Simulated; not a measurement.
# WO3: a relaxation

The task: find the equilibrium cell of WO3.

Computed with an electronic-structure code (DFT PBE, scalar-relativistic, plane waves, PAW, unless a step's input says otherwise).

### Step 1. Starting point

It takes space group P4/ncc (No. 130, tetragonal). Conventional cell: a = 5.288 Å, b = 5.288 Å, c = 7.863 Å, α = 90.00°, β = 90.00°, γ = 90.00°. Around W (site symmetry 4) lie 6 O at 1.73 to 2.20 Å. Around O (site symmetry 2) lie 2 W at 1.90 Å. O (site symmetry 4) is surrounded by 2 W at 1.73 to 2.20 Å.

Coordinates:

```
W O
1.0
     5.28850    0.00000    0.00000
     0.00000    5.28850    0.00000
     0.00000    0.00000    7.86260
W O
4 12
Direct
  0.50000 0.00000 0.28320
  0.00000 0.50000 0.21680
  0.00000 0.50000 0.71680
  0.50000 0.00000 0.78320
  0.22510 0.77490 0.25000
  0.72510 0.72510 0.25000
  0.77490 0.22510 0.25000
  0.27490 0.27490 0.25000
  0.27490 0.72510 0.75000
  0.77490 0.77490 0.75000
  0.72510 0.27490 0.75000
  0.22510 0.22510 0.75000
  0.50000 0.00000 0.00300
  0.00000 0.50000 0.49700
  0.00000 0.50000 0.99700
  0.50000 0.00000 0.50300
```

The structure comes from the Crystallography Open Database.

### Step 2. Probe: one point at the start

The input, input.yaml:

```yaml
crystal:
  lattice:
    - [5.2885, 0.0, 0.0]
    - [0.0, 5.2885, 0.0]
    - [0.0, 0.0, 7.8626]
  atoms:
    - { symbol: W, position: [0.5, 0.0, 0.2832] }
    - { symbol: W, position: [0.0, 0.5, 0.2168] }
    - { symbol: W, position: [0.0, 0.5, 0.7168] }
    - { symbol: W, position: [0.5, 0.0, 0.7832] }
    - { symbol: O, position: [0.2251, 0.7749, 0.25] }
    - { symbol: O, position: [0.7251, 0.7251, 0.25] }
    - { symbol: O, position: [0.7749, 0.2251, 0.25] }
    - { symbol: O, position: [0.2749, 0.2749, 0.25] }
    - { symbol: O, position: [0.2749, 0.7251, 0.75] }
    - { symbol: O, position: [0.7749, 0.7749, 0.75] }
    - { symbol: O, position: [0.7251, 0.2749, 0.75] }
    - { symbol: O, position: [0.2251, 0.2251, 0.75] }
    - { symbol: O, position: [0.5, 0.0, 0.003] }
    - { symbol: O, position: [0.0, 0.5, 0.497] }
    - { symbol: O, position: [0.0, 0.5, 0.997] }
    - { symbol: O, position: [0.5, 0.0, 0.503] }
basis:
  ecutwfc: 420
kpoints:
  mp_grid: { grid: [4, 4, 2] }
hamiltonian:
  xc: pbe
scf:
  occupations: { method: gaussian, width: 0.1 }
output:
  forces: true
  stress: true
  eigenvalues: true
```

Run with:

```bash
$ dft run input.yaml --threads 4 --pin off --max-ram 9216MiB --backend cpu --events-out ev --progress --plain --runs-dir out
```

Standard output:

```text
[... 34 lines left out ...]
SCF 1 converged in 8 iterations: F = -48353.353557 eV  dr2 = 1.69e-8
SCF converged after 8 iterations
Free energy (F): -48353.353557 eV
Harris-Foulkes:  -48353.353557 eV  (|F-HF|=1.57e-8)
Internal energy: -48353.353557 eV  (E = F + TS)
E sigma→0 (E₀):  -48353.353557 eV
Fermi energy:    6.558135 eV
--- Per-component energies (eV) ---
  E_band       = -1389.788454
  E_kinetic    = 3887.896864
  E_local      = -10832.480628  (includes V_loc(G=0)·N_el)
  E_nonlocal   = 567.655803
  E_hartree    = 3990.339883
  E_xc         = -1942.471003
  E_vxc        = -2069.614316  (∫ρ·V_xc dr)
  E_paw        = -36144.126803  (= ΣΔE_a)
  E_vpaw       = -923.950087  (= ΣTr[D̂ρ^β])
  E_aug_tail   = 0.029464  (compensation charges beyond the density's cutoff)
  E_ewald      = -7880.197138
  E_smearing   = -0.000000  (= −TS)
  E_closure    = 0.000000  (closes the sum)
  Σ components = -48353.353557   (vs F -48353.353557, Δ=0.00e0)
--- Forces (eV/Å), atoms counted from 1 ---
  atom   1  W     -0.00000000     0.00000000    -0.81438031
  atom   2  W     -0.00000000     0.00000000     0.81438031
  atom   3  W      0.00000000     0.00000000     0.81438031
  atom   4  W     -0.00000000     0.00000000    -0.81438031
  atom   5  O     -0.06124463     0.06124463     0.00000000
  atom   6  O     -0.06124463    -0.06124463    -0.00000000
  atom   7  O      0.06124463    -0.06124463     0.00000000
  atom   8  O      0.06124463     0.06124463    -0.00000000
  atom   9  O      0.06124463    -0.06124463     0.00000000
  atom  10  O      0.06124463     0.06124463    -0.00000000
  atom  11  O     -0.06124463     0.06124463    -0.00000000
  atom  12  O     -0.06124463    -0.06124463    -0.00000000
  atom  13  O      0.00000000     0.00000000     1.09810799
  atom  14  O      0.00000000     0.00000000    -1.09810799
  atom  15  O      0.00000000     0.00000000    -1.09810799
  atom  16  O      0.00000000     0.00000000     1.09810799
  max |Σ_I F_I| component: 4.86e-17 eV/Å
--- Stress (GPa, compression-positive) ---
        5.206240       0.000000       0.000000
        0.000000       5.206240       0.000000
        0.000000       0.000000      10.571576
  P = ⅓ Tr σ = 6.9947 GPa (69.947 kbar)
--- Band table (eV; the first three rows and the last of 12) ---
  k-point 0: bands = ["-68.4190", "-68.4189", "-68.4183", "-68.4182", "-32.8758", "-32.8706", "-32.8276", "-32.8233", "-32.7266", "-32.7266", "-32.7239", "-32.7239", "-32.6503", "-32.6503", "-32.6481", "-32.6481", "-12.2652", "-11.9911", "-11.5777", "-11.4251", "-11.4108", "-11.3627", "-10.5589", "-10.4834", "-10.2125", "-10.2125", "-10.1950", "-10.1950", "-0.8580", "-0.8567", "-0.6661", "-0.5282", "-0.2855", "-0.2131", "0.6234", "0.6985", "0.6985", "0.7015", "2.1382", "2.1382", "2.6875", "2.6875", "3.0128", "3.3050", "3.3050", "3.3582", "3.3582", "3.5145", "3.5145", "3.6529", "3.9733", "4.6275", "4.6275", "4.6992", "4.8302", "5.0287", "5.1647", "5.1647", "5.1802", "5.1802", "5.8900", "5.8900", "6.1334", "6.1360", "6.9777", "6.9855", "7.9769", "7.9769", "10.1879", "10.1879", "11.1714", "11.1734", "11.2826", "11.2827"]
  k-point 1: bands = ["-68.4189", "-68.4189", "-68.4183", "-68.4183", "-32.8518", "-32.8518", "-32.8470", "-32.8470", "-32.7253", "-32.7253", "-32.7253", "-32.7253", "-32.6491", "-32.6491", "-32.6491", "-32.6491", "-12.0930", "-12.0930", "-11.4180", "-11.4180", "-11.0846", "-11.0846", "-11.0278", "-11.0278", "-10.2038", "-10.2038", "-10.2038", "-10.2038", "-0.8574", "-0.8574", "-0.5344", "-0.5344", "0.6619", "0.6619", "1.1457", "1.1457", "1.2426", "1.2426", "1.2426", "1.2426", "1.5714", "1.5714", "2.9896", "2.9896", "2.9896", "2.9896", "3.5321", "3.5321", "3.5321", "3.5321", "4.2226", "4.2226", "4.9284", "4.9284", "5.1531", "5.1531", "5.1531", "5.1531", "5.3045", "5.3045", "5.3045", "5.3045", "6.1350", "6.1350", "6.9818", "6.9818", "9.1351", "9.1351", "9.1351", "9.1351", "11.1723", "11.1723", "11.5272", "11.5272"]
  k-point 2: bands = ["-68.4189", "-68.4188", "-68.4184", "-68.4183", "-32.8753", "-32.8715", "-32.8273", "-32.8241", "-32.7155", "-32.7154", "-32.7129", "-32.7128", "-32.6616", "-32.6615", "-32.6592", "-32.6592", "-12.0920", "-11.7711", "-11.6112", "-11.3087", "-11.2749", "-11.2603", "-10.5690", "-10.5035", "-10.4935", "-10.4924", "-10.4247", "-10.4079", "-0.4975", "-0.3271", "-0.3120", "-0.3098", "0.0289", "0.1793", "0.8435", "0.8529", "1.0096", "1.0756", "1.9980", "2.0222", "2.2960", "2.3249", "2.8647", "2.8712", "2.9035", "2.9269", "3.0048", "3.3185", "3.4927", "3.6597", "3.9653", "3.9890", "4.3704", "4.3925", "4.5134", "4.5536", "4.6693", "5.0755", "5.1485", "5.1521", "5.7496", "5.8342", "5.9251", "5.9272", "8.1073", "8.1337", "8.4632", "8.6291", "10.3015", "10.3688", "10.7535", "10.7761", "10.9836", "11.1063"]
  k-point 11: bands = ["-68.4186", "-68.4186", "-68.4186", "-68.4186", "-32.8494", "-32.8494", "-32.8494", "-32.8494", "-32.7297", "-32.7297", "-32.7297", "-32.7297", "-32.6453", "-32.6453", "-32.6453", "-32.6453", "-11.7396", "-11.7396", "-11.7396", "-11.7396", "-11.0307", "-11.0307", "-11.0307", "-11.0307", "-10.2620", "-10.2620", "-10.2620", "-10.2620", "-0.7403", "-0.7403", "-0.7403", "-0.7403", "1.1888", "1.1888", "1.1888", "1.1888", "1.3637", "1.3637", "1.3637", "1.3637", "2.7280", "2.7280", "2.7280", "2.7280", "3.0751", "3.0751", "3.0751", "3.0751", "3.8702", "3.8702", "3.8702", "3.8702", "4.1783", "4.1783", "4.1783", "4.1783", "4.6182", "4.6182", "4.6182", "4.6182", "5.2713", "5.2713", "5.2713", "5.2713", "9.2150", "9.2150", "9.2150", "9.2150", "10.2697", "10.2697", "10.2697", "10.2697", "11.4920", "11.4920"]
```

It took 6.6 s on 4 threads of Intel Xeon at 2.70GHz, shared host; peak memory 0.78 GiB.

From the probe: pressure 7.0 GPa, largest force 1.10 eV/Å, gap on this mesh 0.84 eV. Stress or forces are large, so a loose relaxation on a coarse mesh comes first.

(Continued in part 2 of 3.)
